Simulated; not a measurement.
# SnPt (P6_3/mmc): phonons with PBE

Aim: the phonons of SnPt with PBE.

Everything below comes from runs of the program. Logs are shortened: lines on timing, memory, paths and dates and some standing lists are left out, and cuts for length are marked.

## 1. Starting point

The structure is hexagonal, space group P6_3/mmc (No. 194). Conventional cell: a = 4.101 Å, b = 4.101 Å, c = 5.441 Å, α = 90.00°, β = 90.00°, γ = 120.00°. Pt (site symmetry -3m) has 2 Pt at 2.72 Å and 6 Sn at 2.73 Å as nearest neighbours. Sn (site symmetry -6m2) has 6 Pt at 2.73 Å as nearest neighbours.

## 2. Phonons, PBE

The input, input.yaml:

```yaml
crystal:
  lattice:
    - [4.1014, 0.0, 0.0]
    - [-2.0507, 3.5519165911, 0.0]
    - [0.0, 0.0, 5.4405]
  atoms:
    - { symbol: Pt, position: [0.0, 0.0, 0.5] }
    - { symbol: Pt, position: [0.0, 0.0, 0.0] }
    - { symbol: Sn, position: [0.6666666667, 0.3333333333, 0.75] }
    - { symbol: Sn, position: [0.3333333333, 0.6666666667, 0.25] }
hamiltonian:
  xc: pbe
  pseudopotentials: { kind: paw }
kpoints:
  mp_grid: { grid: [6, 6, 4] }
scf:
  occupations: { method: fermi_dirac, width: 0.05 }
phonons:
  method: dfpt
```

Potentials or basis: built-in PAW.

The run is started by

```sh
dft run input.yaml --threads 2 --pin off --max-ram 5632MiB --backend cpu --events-out ev --progress --plain --runs-dir out
```

The program printed:

```text
Warning: RAYON_NUM_THREADS=2 ignored (pool sized by the plan → 2); use --threads N
Engine: dft, x86_64-unknown-linux-gnu
Pseudopotentials: kind: paw
Pseudopotential: Pt, paw, valence charge 18, recommended cutoff 420 eV (normal), Pt.paw
Pseudopotential: Sn, paw, valence charge 14, recommended cutoff 420 eV (normal), Sn.paw
Functional definition: PBE
  parameter kappa = 0.804
  parameter beta = 0.06672455060314922
  exchange = pbe_x(kappa = kappa, mu = beta*pi^2/3)
  correlation = pbe_c(beta = beta)
Crystal: 4 atoms, lattice volume = 79.256 Å³
Basis set: ecut = 420 eV, 1555 PW (Γ), exchange–correlation on 60×60×80 points (8 copies of the dense FFT grid, shifted against one another)
Bands: 39, of which v1, the nominal top of the filled ones, is band 32 counted from 1 (31 counted from 0)
Symmetry: 24 space group operations
k-points: 47 of 144 (irreducible under 2 space group operations, time reversal used)
Non-local potential: Pt, projectors of the file, l = 0: 3, l = 1: 2, l = 2: 2, l = 3: 1
Non-local potential: Sn, projectors of the file, l = 0: 2, l = 1: 2, l = 2: 2, l = 3: 2
PAW form: soft (Blöchl's): semilocal exchange-correlation on the pseudo side does not see the compensation charge
PAW one-centre angular grid: Pt, 590 points (default); XC on 64 Gauss nodes
PAW one-centre angular grid: Sn, 590 points (default); XC on 64 Gauss nodes
Initial density: superposition of atomic densities (neutral atoms: chi_scale 0, normalization atom), corrected by the library's trained network
Initial wavefunctions: pseudopotential atomic-orbital guess
Functional: x = pbe(κ = 0.804, μ = 0.2195149727645171), c = pbe(β = 0.06672455060314922)
SCF iter   1: F=—  HF=-37096.599458 eV  |F-HF|=—  |Δ(HF+E_count)|=         —  Δρ=2.34e-3  dr2=2.20e-3  ethr=1.77e-3  ⟨swp⟩=6.6  Hψ=7408  notcnv=0  defer=3
preconditioner: auto → LDOS  [metal: Δε(μ)=0.049 eV  Ē_g=15.885 eV  σ=0.050 eV  W_gap=0.24  n_scr=22 (ndim 8)  ℏωp=28.9 eV  f_vac=0.011  D(μ)=2.20/eV (n_scr^D=20)  β→1.0]
SCF iter   2: F=—  HF=-37096.600183 eV  |F-HF|=—  |Δ(HF+E_count)|=   7.25e-4  Δρ=4.18e-4  dr2=9.92e-5  ethr=3.44e-6  ⟨swp⟩=2.7  Hψ=3789  notcnv=0  defer=29
SCF iter   3: F=—  HF=-37096.600168 eV  |F-HF|=—  |Δ(HF+E_count)|=   1.49e-5  Δρ=1.32e-4  dr2=1.31e-5  ethr=1.55e-7  ⟨swp⟩=2.0  Hψ=3256  notcnv=0  defer=29
SCF iter   4: F=—  HF=-37096.600172 eV  |F-HF|=—  |Δ(HF+E_count)|=   3.63e-6  Δρ=3.02e-5  dr2=5.70e-7  ethr=2.05e-8  ⟨swp⟩=2.0  Hψ=2272  notcnv=0  defer=29
SCF iter   5: F=—  HF=-37096.600168 eV  |F-HF|=—  |Δ(HF+E_count)|=   4.02e-6  Δρ=8.15e-6  dr2=6.02e-8  ethr=8.90e-10  ⟨swp⟩=2.0  Hψ=3186  notcnv=0  defer=29
SCF iter   6: F=—  HF=-37096.600168 eV  |F-HF|=—  |Δ(HF+E_count)|=   6.04e-9  Δρ=1.08e-6  dr2=9.02e-10  ethr=9.40e-11  ⟨swp⟩=2.0  Hψ=2302  notcnv=0  defer=29
SCF iter   7: F=—  HF=-37096.600168 eV  |F-HF|=—  |Δ(HF+E_count)|=  3.64e-11  Δρ=3.30e-7  dr2=5.57e-11  ethr=1.41e-12  ⟨swp⟩=2.0  Hψ=2906  notcnv=0  defer=29
SCF iter   8: F=-37096.600168 eV  HF=-37096.600168 eV  |F-HF|=0.00e0  |Δ(HF+E_count)|=  2.91e-11  Δρ=5.26e-8  dr2=8.89e-13  ethr=1.00e-12  ⟨swp⟩=10.2  Hψ=9693  notcnv=0
SCF 1 converged in 8 iterations: F = -37096.600168 eV  dr2 = 8.89e-13
DFPT response loops at Γ: preconditioner auto → Kerker (q_TF=auto, 2.633 Å⁻¹) (partly filled bands, converged f_vac=0.011); β = 1.00, the filter's whole step (`scf.mixing.beta` (0.50) is not read by the response loops under this deck's `scf.mixing.preconditioner`; to damp them name `kerker` or `kerker_dos`, under which they read `scf.mixing.beta`, and type it under 1.00, their step now; both keys bind the ground state too); Broyden in place of MSR1
SCF converged after 8 iterations
Free energy (F): -37096.600168 eV
Harris-Foulkes:  -37096.600168 eV  (|F-HF|=0.00e0)
Internal energy: -37096.583086 eV  (E = F + TS)
E sigma→0 (E₀):  -37096.591627 eV
Entropy (-TS):   -0.017082 eV (-4.270 meV/atom)
Fermi energy:    16.478507 eV
--- Per-component energies (eV) ---
  E_band       = -526.492696
  E_kinetic    = 1657.959599
  E_local      = -5439.330997  (includes V_loc(G=0)·N_el)
  E_nonlocal   = 335.840305
  E_hartree    = 2510.231763
  E_xc         = -1290.645887
  E_vxc        = -801.132990  (∫ρ·V_xc dr)
  E_paw        = -27188.449426  (= ΣΔE_a)
  E_vpaw       = -1300.292573  (= ΣTr[D̂ρ^β])
  E_aug_tail   = 0.000423  (compensation charges beyond the density's cutoff)
  E_ewald      = -7682.188864
  E_smearing   = -0.017082  (= −TS)
  E_closure    = 0.000000  (closes the sum)
  Σ components = -37096.600168   (vs F -37096.600168, Δ=0.00e0)
--- Band table (eV; the first three rows and the last of 47) ---
  k-point 0: bands = ["-82.2040", "-82.1890", "-36.6919", "-36.4286", "-36.4286", "-36.3982", "-36.3982", "-36.3794", "-5.1002", "-5.1002", "-5.0483", "-5.0483", "-5.0413", "-5.0291", "-5.0291", "-5.0238", "-5.0018", "-5.0018", "5.0565", "10.0567", "10.2724", "10.7534", "11.0844", "11.0844", "12.2681", "12.2681", "13.2104", "13.2104", "14.5219", "14.5219", "17.7390", "18.2995", "18.2995", "20.3318", "21.3444", "21.8489", "21.8489", "22.4342", "23.2137"]
  k-point 1: bands = ["-82.2018", "-82.1912", "-36.6468", "-36.4259", "-36.4241", "-36.4241", "-36.4027", "-36.4027", "-5.0894", "-5.0894", "-5.0510", "-5.0510", "-5.0382", "-5.0285", "-5.0285", "-5.0258", "-5.0108", "-5.0108", "5.4238", "8.1133", "11.2022", "11.3535", "11.3535", "12.1059", "12.4764", "12.4764", "12.8702", "12.8702", "13.9268", "13.9268", "16.9655", "19.1491", "19.1491", "19.7409", "21.1580", "21.5931", "21.5931", "23.0921", "23.3595"]
  k-point 2: bands = ["-82.1965", "-82.1965", "-36.5370", "-36.5370", "-36.4134", "-36.4134", "-36.4134", "-36.4134", "-5.0657", "-5.0657", "-5.0657", "-5.0657", "-5.0315", "-5.0315", "-5.0243", "-5.0243", "-5.0243", "-5.0243", "6.4791", "6.4791", "12.0692", "12.0692", "12.0692", "12.0692", "12.2317", "12.2317", "13.0619", "13.0619", "13.0619", "13.0619", "17.5492", "17.5492", "20.6230", "20.6230", "20.6230", "20.6230", "22.8085", "22.8085", "23.7320"]
  k-point 46: bands = ["-82.2018", "-82.1912", "-36.6463", "-36.4265", "-36.4258", "-36.4250", "-36.4046", "-36.4036", "-5.0972", "-5.0723", "-5.0630", "-5.0517", "-5.0289", "-5.0243", "-5.0131", "-5.0089", "-5.0026", "-4.9974", "7.6459", "8.3762", "10.1428", "11.1653", "11.3563", "11.8362", "12.4852", "12.9741", "13.2361", "13.4761", "13.7534", "13.9639", "14.3782", "15.4234", "15.6090", "18.1040", "19.2875", "20.8320", "22.7664", "23.2876", "24.0087"]
--- Phonons (Γ-DFPT): 4 representative perturbations + reference, on 47 of 144 k-points (Σ response iterations 12) ---
  k mesh reduced under 2 symmetry operations, with k and −k counted as one. Each operation leaves every solved perturbation unchanged. A smaller set is not used because it would not reduce the number of displacements times k-points to solve
  ASR residual: 3.208e-4 → 0.000e0 eV/Å²; symmetrization residual: 5.560e-5 eV/Å²
  ASR residual per site (eV/Å²): 3.21e-4 3.21e-4 5.72e-5 5.72e-5
  Γ frequencies (cm⁻¹): 0.00 0.00 0.00 82.29 82.29 129.10 143.07 146.71 146.71 174.68 174.68 198.00
  non-analytic LO–TO correction: not included (Born effective charges unavailable; polar crystals: no LO–TO splitting at Γ)
```

Wall time 3 min (2 threads of Intel Xeon at 2.50GHz (Skylake/Cascade Lake), shared host); peak memory 0.8 GiB.

Results:

| Item | Value |
| --- | --- |
| Free energy | -37096.6002 eV |
| Band gap on the k mesh | none (metal or under the smearing width) |
| Highest phonon frequency at Γ | 198 cm⁻¹ |

Levels at points of the mesh, in eV from the Fermi level:
```csv
k point,band 30,band 31,band 32,band 33,band 34,band 35
"(0.00, 0.00, 0.00)",-1.96,1.26,1.82,1.82,3.85,4.87
"(0.00, 0.00, -0.50)",-3.42,1.07,1.07,4.14,4.14,4.14
"(0.00, -0.50, 0.00)",-1.97,-1.93,-1.81,-1.45,1.12,2.71
"(0.00, -0.50, -0.50)",-2.98,-2.61,-2.61,1.69,1.69,3.51
"(-0.50, 0.00, 0.00)",-1.97,-1.93,-1.81,-1.45,1.12,2.71
"(-0.50, 0.00, -0.50)",-2.98,-2.61,-2.61,1.69,1.69,3.51
```

Phonon frequencies in cm⁻¹ (negative: imaginary):
```tsv
q point	frequencies
(0.000, 0.000, 0.000)	0 0 0 82 82 129 143 147 147 175 175 198
```
